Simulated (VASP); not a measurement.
# HgSe (F-43m) in VASP: further runs, part 3 of 3

VASP 6.6.1.

## 6. Relaxation of cell and atoms, PBE

Contents of INCAR:

```
PREC = Accurate ; ENCUT = 600
EDIFF = 1E-6 ; ISMEAR = -1
SIGMA = 0.05 ; LREAL = False
LASPH = True ; NELM = 100
ALGO = Normal ; ISIF = 3
LWAVE = False ; LCHARG = False
GGA = PE ; IBRION = 2
NSW = 60 ; EDIFFG = -0.005
```

Contents of KPOINTS:

```
regular mesh
0
Gamma
  8 8 8
```

Contents of POSCAR:

```
HgSe
1.0
    0.0000000000      3.0390000000      3.0390000000
    3.0390000000      0.0000000000      3.0390000000
    3.0390000000      3.0390000000      0.0000000000
Hg Se
1 1
Direct
    0.0000000000      0.0000000000      0.0000000000
    0.7500000000      0.7500000000      0.7500000000
```

Potentials or basis: VASP PAW PBE potentials, release 64 (Hg, Se).

The run is started by

```bash
cat potpaw_PBE.64/Hg/POTCAR potpaw_PBE.64/Se/POTCAR > POTCAR
mpirun -np 1 vasp_std > vasp.out
```

OUTCAR:

```text
PREC = Accurate
   ENCUT = 600
   EDIFF = 1E-6
   ISMEAR = -1
   LREAL = False
   LASPH = True
   NELM = 100
   ISIF = 3
   GGA = PE
   IBRION = 2
   NSW = 60
   EDIFFG = -0.005

 ion  position               nearest neighbor table
   1  0.000  0.000  0.000-   2 2.63   2 2.63   2 2.63   2 2.63
   2  0.750  0.750  0.750-   1 2.63   1 2.63   1 2.63   1 2.63

  LATTYP: Found a face centered cubic cell.
 ALAT       =     6.0780000000

  Lattice vectors:

 A1 = (   0.0000000000,   3.0390000000,   3.0390000000)
 A2 = (   3.0390000000,   0.0000000000,   3.0390000000)
 A3 = (   3.0390000000,   3.0390000000,   0.0000000000)

Analysis of symmetry for initial positions (statically):
=====================================================================
 Subroutine PRICEL returns:
 Original cell was already a primitive cell.

 Routine SETGRP: Setting up the symmetry group for a
 face centered cubic supercell.

 Subroutine GETGRP returns: Found 24 space group operations
 (whereof 24 operations were pure point group operations)
 out of a pool of 48 trial point group operations.

The static configuration has the point symmetry T_d .

Analysis of symmetry for dynamics (positions and initial velocities):
=====================================================================
 Subroutine PRICEL returns:
 Original cell was already a primitive cell.

 Routine SETGRP: Setting up the symmetry group for a
 face centered cubic supercell.

 Subroutine GETGRP returns: Found 24 space group operations
 (whereof 24 operations were pure point group operations)
 out of a pool of 48 trial point group operations.

The dynamic configuration has the point symmetry T_d .

 Subroutine INISYM returns: Found 24 space group operations
 (whereof 24 operations are pure point group operations),
 and found     1 'primitive' translations

----------------------------------------------------------------------------------------

                                     Primitive cell

  volume of cell :      56.1335

  direct lattice vectors                    reciprocal lattice vectors
     0.000000000  3.039000000  3.039000000    -0.164527805  0.164527805  0.164527805
     3.039000000  0.000000000  3.039000000     0.164527805 -0.164527805  0.164527805
     3.039000000  3.039000000  0.000000000     0.164527805  0.164527805 -0.164527805

  length of vectors
     4.297795016  4.297795016  4.297795016     0.284970518  0.284970518  0.284970518

  position of ions in fractional coordinates (direct lattice)
     0.000000000  0.000000000  0.000000000
     0.750000000  0.750000000  0.750000000

  ion indices of the primitive-cell ions
   primitive index   ion index
                 1           1
                 2           2

----------------------------------------------------------------------------------------

 KPOINTS: regular mesh

Automatic generation of k-mesh.
 Grid dimensions read from file:
 generate k-points for:    8    8    8

 Generating k-lattice:

[... 46 lines left out ...]
   dimension x,y,z NGX =    36 NGY =   36 NGZ =   36
   dimension x,y,z NGXF=    72 NGYF=   72 NGZF=   72
   ions per type =               1   1
   NGX,Y,Z   is equivalent  to a cutoff of  13.93, 13.93, 13.93 a.u.
   NGXF,Y,Z  is equivalent  to a cutoff of  27.85, 27.85, 27.85 a.u.
 SYSTEM =  unknown system
   PREC   = accura    normal or accurate (medium, high low for compatibility)
   ISTART =      0    job   : 0-new  1-cont  2-samecut
   ICHARG =      2    charge: 1-file 2-atom 10-const
   ISPIN  =      1    spin polarized calculation?
   LNONCOLLINEAR =      F non collinear calculations
   LSORBIT =      F    spin-orbit coupling
   LASPH  =      T    aspherical Exc in radial PAW
   ENCUT  =  600.0 eV  44.10 Ry    6.64 a.u.   8.58  8.58  8.58*2*pi/ulx,y,z
   NELM   =    100;   NELMIN=  2; NELMDL= -5     # of ELM steps
   EDIFF  = 0.1E-05   stopping-criterion for ELM
   LREAL  =      F    real-space projection
   EDIFFG = -.5E-02   stopping-criterion for IOM
   NSW    =     60    number of steps for IOM
   IBRION =      2    ionic relax: 0-MD 1-quasi-New 2-CG
   NFREE  =      1    steps in history (QN), initial steepest desc. (CG)
   ISIF   =      3    stress and relaxation
   ISYM   =      2    0-nonsym 1-usesym 2-fastsym
   POTIM  = 0.5000    time-step for ionic-motion
   TEBEG  =    0.0;   TEEND  =   0.0 temperature during run
   PSTRESS=    0.0 pullay stress
   NELECT =      18.0000    total number of electrons
   NUPDOWN=      -1.0000    fix difference up-down
   EMIN   =  10.00;   EMAX   =-10.00  energy-range for DOS
   EFERMI =   0.00;   METHOD = LEGACY
   ISMEAR =    -1;   SIGMA  =   0.05  broadening in eV -4-tet -1-fermi 0-gaus
   EFERMI_NEDOS =   21; number of points for ismear=-14 and -15
   IALGO  =     38    algorithm
   IMIX   =      4    mixing-type and parameters
     AMIX     =   0.40;   BMIX     =  1.00
     AMIX_MAG =   1.60;   BMIX_MAG =  1.00
  volume/ion in A,a.u.               =      28.07       189.40
  Fermi-wavevector in a.u.,A,eV,Ry     =   1.120534  2.117502 17.083421  1.255596
  Thomas-Fermi vector in A             =   2.257181
   LORBIT       =      0    0 simple, 1 ext, 2 COOP (PROOUT), +10 PAW based schemes
   GGA     = PE    functional components
   LHFCALC =     F    Hartree Fock is set to
   AEXX    =    0.0000 exact exchange contribution
   IVDW    =     0    specifies the selected vdW correction
   LEPSILON=     F    determine dielectric tensor
   LRPA    =     F    only Hartree local field effects (RPA)
 conjugate gradient relaxation of ions
 non-spin polarized calculation
  energy-cutoff  :      600.00
  volume of cell :       56.13
 maximum number of plane-waves:      1895
 NGX is ok and might be reduce to    36
   NGX = 17   NGY = 17   NGZ = 17

--------------------------------------- Ionic step        1  -------------------------------------------

 number of electron      17.9999998 magnetization

 Free energy of the ion-electron system (eV)
  ---------------------------------------------------
  ext. energy  EPLUGINS =         0.00000000
  ---------------------------------------------------
  free energy    TOTEN  =        -4.00904232 eV

  energy without entropy =       -4.00844255  energy(sigma->0) =       -4.00874243

------------------------ aborting loop because EDIFF is reached ----------------------------------------

  FORCE on cell =-STRESS in cart. coord.  units (eV):
  Direction    XX          YY          ZZ          XY          YZ          ZX
  --------------------------------------------------------------------------------------
  -------------------------------------------------------------------------------------
  Total        1.7737769      1.7737769      1.7737769      0.0000000     -0.0000000      0.0000000
  in kB       50.6276168     50.6276168     50.6276168      0.0000000     -0.0000000      0.0000000
  external PRESSURE =      50.6276168 kB  Pullay stress =       0.0000000 kB
[... 59 lines left out ...]
--------------------------------------- Ionic step        3  -------------------------------------------

 number of electron      18.0000002 magnetization

 Free energy of the ion-electron system (eV)
  ---------------------------------------------------
  ext. energy  EPLUGINS =         0.00000000
  ---------------------------------------------------
  free energy    TOTEN  =        -4.08787039 eV

  energy without entropy =       -4.08719152  energy(sigma->0) =       -4.08753095

 E-fermi :   0.9819     XC(G=0):  -8.6265

 val. band max:        0.9159803810   @ k =   0.0000   0.0000   0.0000
 cond. band min:       1.4682531103   @ k =   0.1250   0.0000   0.0000
 fundamental gap:      0.5522727293
 Fermi energy:         0.9819442754

 k-point     1 :       0.0000    0.0000    0.0000
  band No.  band energies     occupation
      1     -11.9457      2.00000
      2      -5.7495      2.00000
      3      -5.7495      2.00000
      4      -5.7495      2.00000
      5      -5.1523      2.00000
      6      -5.1523      2.00000
      7      -0.1332      2.00000
      8       0.9160      1.57812
      9       0.9160      1.57812
     10       0.9160      1.57812
     11       6.5084      0.00000
     12       6.5084      0.00000
     13       6.5084      0.00000
[... 354 lines left out ...]
  band No.  band energies     occupation
      1     -11.5005      2.00000
      2      -5.5610      2.00000
      3      -5.5201      2.00000
      4      -5.1858      2.00000
      5      -5.1339      2.00000
      6      -4.8266      2.00000
      7      -3.8351      2.00000
      8      -1.1029      2.00000
      9      -0.3436      2.00000
     10       3.4050      0.00000
     11       6.3206      0.00000
     12       7.1304      0.00000
     13       8.5216      0.00000

 [... further k-points ...]
[... 5 lines left out ...]
  --------------------------------------------------------------------------------------
  -------------------------------------------------------------------------------------
  Total        0.0074836      0.0074836      0.0074836      0.0000000     -0.0000000     -0.0000000
  in kB        0.1946496      0.1946496      0.1946496      0.0000000     -0.0000000     -0.0000000
  external PRESSURE =       0.1946496 kB  Pullay stress =       0.0000000 kB
[... 17 lines left out ...]
  FREE ENERGIE OF THE ION-ELECTRON SYSTEM (eV)
  ---------------------------------------------------
  free  energy   TOTEN  =        -4.0878703853 eV

  energy  without entropy=       -4.0871915221  energy(sigma->0) =       -4.08753095

 reached required accuracy - stopping structural energy minimisation
```

OSZICAR:

```text
N       E                     dE             d eps       ncg     rms          rms(c)
DAV:   1     0.121453268457E+03    0.12145E+03   -0.94236E+03   754   0.139E+03
DAV:   2     0.957352705399E+00   -0.12050E+03   -0.11435E+03   849   0.294E+02
DAV:   3    -0.428542164750E+01   -0.52428E+01   -0.52203E+01   894   0.620E+01
[... 27 lines left out ...]
DAV:   5    -0.408785365207E+01    0.14075E-03   -0.11400E-03   804   0.501E-01    0.114E-01
DAV:   6    -0.408786603547E+01   -0.12383E-04   -0.14774E-04   854   0.159E-01    0.167E-02
DAV:   7    -0.408786728289E+01   -0.12474E-05   -0.19796E-06   641   0.189E-02    0.125E-02
DAV:   8    -0.408787036779E+01   -0.30849E-05   -0.37857E-06   839   0.146E-02    0.237E-03
DAV:   9    -0.408787038526E+01   -0.17464E-07   -0.49322E-08   442   0.155E-03
   3 F= -.40878704E+01 E0= -.40875310E+01  d E =-.788281E-01
```

CONTCAR:

```text
HgSe
   1.00000000000000
     0.0000000000000000    3.1345832702830654    3.1345832702830654
     3.1345832702830654    0.0000000000000000    3.1345832702830654
     3.1345832702830654    3.1345832702830654    0.0000000000000000
  Hg              Se
     1     1
Direct
     0.0000000000000000    0.0000000000000000    0.0000000000000000
     0.7500000000000000    0.7500000000000000    0.7500000000000000

  0.00000000E+00  0.00000000E+00  0.00000000E+00
  0.00000000E+00  0.00000000E+00  0.00000000E+00
```

Wall time 59 s (1 thread of Intel Xeon Platinum 8259CL at 2.50GHz (Skylake/Cascade Lake), shared host); peak memory 0.22 GiB.

What came out:

* Free energy: -4.0879 eV
* Relaxed volume: 30.80 Å³/atom
* Relaxed cell: a = 4.433 Å, b = 4.433 Å, c = 4.433 Å, α = 60.00°, β = 60.00°, γ = 60.00°
* Space group after relaxing (to 0.05 Å): F-43m (No. 216)
* Energy gained by relaxing: 39.4 meV/atom
* Ionic steps: 3
* Pressure after relaxing: 0.0 GPa
* Band gap on the k mesh: none (metal or under the smearing width)

Step by step:
```tsv
step	energy change (eV)	largest force (eV/Å)	pressure (GPa)	volume (Å³)
1	0.0000	0.0000	5.06	56.13
2	-0.0705	0.0000	-1.26	63.65
3	-0.0788	0.0000	0.02	61.60
```

Final structure:
```
Hg Se
1.0
     0.00000    3.13458    3.13458
     3.13458    0.00000    3.13458
     3.13458    3.13458    0.00000
Hg Se
1 1
Direct
  0.00000 0.00000 0.00000
  0.75000 0.75000 0.75000
```

Spin-orbit coupling is left out, which matters for the levels of Hg. PBE usually gives volumes a little too large and moduli too small.

## 7. The reference run

An earlier run on the cell as given: functional PBEsol; potentials or basis VASP PAW PBE potentials, release 64 (Hg, Se); cutoff 520 eV; k mesh 8 × 8 × 8; occupations fermi-dirac, width 0.05 eV; no spin polarisation.

* Pressure: 1.8 GPa
* Band gap on the k mesh: none (metal or under the smearing width)

## 8. The runs side by side

| task | level | potentials or basis | cell | k mesh | cutoff (eV) | smearing | ladder | mesh quality | gap on the mesh (eV) | pressure (GPa) | relaxed volume (Å³/atom) |
| --- | --- | --- | --- | --- | --- | --- | --- | --- | --- | --- | --- |
| relaxation of cell and atoms | BLYP+D3(BJ) | VASP PAW PBE potentials, release 64 (Hg, Se) | relaxed | 8 × 8 × 8 | 600 | fermi-dirac 0.05 eV | - | not flagged | none | 0.0 | 30.08 |
| relaxation of cell and atoms | BLYP+D4 | VASP PAW PBE potentials, release 64 (Hg, Se) | relaxed | 8 × 8 × 8 | 600 | fermi-dirac 0.05 eV | - | not flagged | none | 0.0 | 30.53 |
| single point | PBE | VASP PAW PBE potentials, release 64 (Hg_sv_GW, Se_GW) | as given | 3 × 3 × 3 | 350 | gaussian 0.02 eV | - | coarse | none | 5.4 | - |
| single point | PBE | VASP PAW PBE potentials, release 64 (Hg, Se) | as given | 8 × 8 × 8 | 520 | gaussian 0.011 eV | - | not flagged | none | 5.0 | - |
| relaxation of cell and atoms | PBE | VASP PAW PBE potentials, release 64 (Hg, Se) | relaxed | 8 × 8 × 8 | 600 | fermi-dirac 0.05 eV | - | not flagged | none | 0.0 | 30.80 |
| single point | PBEsol | VASP PAW PBE potentials, release 64 (Hg, Se) | as given | 8 × 8 × 8 | 520 | fermi-dirac 0.05 eV | free | not flagged | none | 1.8 | - |

Alike in all rows: no spin polarisation.

Caveats: some runs use coarse meshes; the PAW data sets were made with another functional, which shifts forces and pressure a little (some runs); pairwise dispersion overbinds metals, which lowers pressure and volume (some runs).

Total energies depend on the potentials used, so only differences within one code and one set of settings carry meaning.
